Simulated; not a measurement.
Crystal: SrCo2As2.

```xyz
5
Lattice="-1.9908 1.9908 5.7244 1.9908 -1.9908 5.7244 1.9908 1.9908 -5.7244" Properties=species:S:1:pos:R:3 pbc="T T T"
Sr    0.0000    0.0000    0.0000
As    0.0000    0.0000    7.4262
As    0.0000    0.0000    4.0226
Co    1.9908    0.0000    2.8622
Co    0.0000    1.9908    2.8622
```

The cell is a database's computed one.

* Program: an electronic-structure code
* Task: single point
* Functional: PBEsol
* Potentials or basis: built-in PAW
* Cutoff: 420 eV (not typed: the program's choice for these potentials)
* k mesh: 9 × 9 × 9
* Occupations: fermi-dirac, width 0.05 eV
* Spin: collinear spin, ferromagnetic start
* Starting moments: [0.0, 0.0, 0.0, 2.0, 2.0] μB

On this cell: pressure -2.6 GPa; largest force 0.264 eV/Å; net moment 1.11 μB per cell; site moments Sr +0.01; As +0.00; Co +0.54 μB; band gap on the k mesh none (metal or under the smearing width).

The same run follows on a disturbed copy (atoms moved at random, drawn with an rms of 0.05 Å):

```xyz
5
Lattice="-1.9908 1.9908 5.7244 1.9908 -1.9908 5.7244 1.9908 1.9908 -5.7244" Properties=species:S:1:pos:R:3 pbc="T T T"
Sr    0.0101   -0.0484    0.0180
As    0.0240   -0.0463    7.4256
As   -0.0256   -0.0115    3.9844
Co    2.0268   -0.0017    2.8814
Co   -0.0349    1.9766    2.8685
```

What changes?

The energy (extrapolated to zero smearing) moves by +13.5 meV/atom; pressure -1.6 GPa; largest force 1.027 eV/Å; net moment 1.13 μB per cell; site moments Sr +0.01; As +0.00; Co +0.54 μB; band gap on the k mesh none (metal or under the smearing width).

Forces on the atoms (eV/Å):
```
Sr  -0.023  0.055 -0.042
As  -0.504  0.368 -0.331
As   0.656 -0.073  0.787
Co  -0.684 -0.368 -0.299
Co   0.555  0.018 -0.115
```

Stress tensor (GPa, compression positive):
```
-1.51  0.01  2.01
 0.01 -2.18 -0.76
 2.01 -0.76 -0.99
```

Caveats: the PAW data sets come from PBE, with cores solved anew for the run's functional, which leaves a small shift of forces and pressure.

Timing: of two timed runs behind this (PBEsol single point; inputs of 5 atoms), the shorter took 41 s of wall time and the longer 5 min, on 2 threads of Arm Neoverse V2. Launch command: `dft run input.yaml --threads 2 --pin off --max-ram 5632MiB --backend cpu --events-out ev --progress --plain --runs-dir out`. The hosts were shared, and the program was a development build.
